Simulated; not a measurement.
AlAs, 2 atoms in the cell. It takes space group F-43m (No. 216, cubic). The conventional cell has a = 5.661 Å, b = 5.661 Å, c = 5.661 Å, α = 90.00°, β = 90.00°, γ = 90.00°. As (site symmetry -43m) is surrounded by 4 Al at 2.45 Å. Around Al (site symmetry -43m) lie 4 As at 2.45 Å. 

| Quantity | Value |
| --- | --- |
| Program | unnamed code |
| Task | single point |
| Functional | PBE |
| Potentials or basis | all-electron LAPW, scalar-relativistic |
| Cutoff | 235 eV (chosen from the basis error) |
| Basis error allowed | 0.002 eV/atom |
| k mesh | 5 × 5 × 5 |
| Occupations | fermi-dirac, width 0.03 eV |
| Spin | no spin polarisation |

Potentials or basis: all-electron LAPW, scalar-relativistic.

Launch:

```sh
$ dft run input.yaml --threads 1 --pin off --max-ram 3072MiB --backend cpu --events-out ev --progress --plain --runs-dir out
```

Hardware: 1 thread of Intel(R) Xeon(R) Processor @ 2.50GHz (Skylake/Cascade Lake) (shared host).

Task: Estimate the wall time of this run.

Result: It took 11 s on 1 thread of Intel(R) Xeon(R) Processor @ 2.50GHz (Skylake/Cascade Lake), with other jobs on the host, peak memory 0.24 GiB. Counts: scf iterations 7, plane waves 339, k points 10, bands 21.
